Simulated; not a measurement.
# Au: equation of state with r2SCAN

The system is Au.

```xyz
2
Lattice="2.8155 0.0000 0.0000 -0.0130 2.8202 0.0000 -1.1379 -1.1854 4.9240" Properties=species:S:1:pos:R:3 pbc="T T T"
Au    1.5740    1.5533    1.3495
Au    0.0907    0.0815    3.5746
```

This isn't the form of Au at room conditions, which is fcc.

* Program: an electronic-structure code
* Task: equation of state
* Functional: r2SCAN
* Potentials or basis: all-electron LAPW, scalar-relativistic
* Basis error allowed: 0.001 eV/atom
* k mesh: 10 × 10 × 6
* Occupations: fermi-dirac, width 0.05 eV
* Spin: no spin polarisation

The equilibrium volume is 18.90 Å³/atom, the bulk modulus at fixed shape and positions is 135 GPa and the pressure derivative of the bulk modulus is 5.8.

Energy against volume, from the lowest point:
```csv
volume (Å³/atom),energy (meV/atom)
18.376,6.20
18.767,0.00
19.158,0.95
19.549,8.13
19.940,20.70
20.331,37.95
20.722,59.25
```

All runs of the series together: 24 min on 1 thread of AMD EPYC 7R43 64-Core Processor (Zen 3), with other jobs on the host.

Caveat: the cell was scaled at fixed shape and fractional positions, which overstates the stiffness of a crystal with free parameters, most of all of layers and chains. The run has no spin-orbit coupling, so splittings on Au are missing.
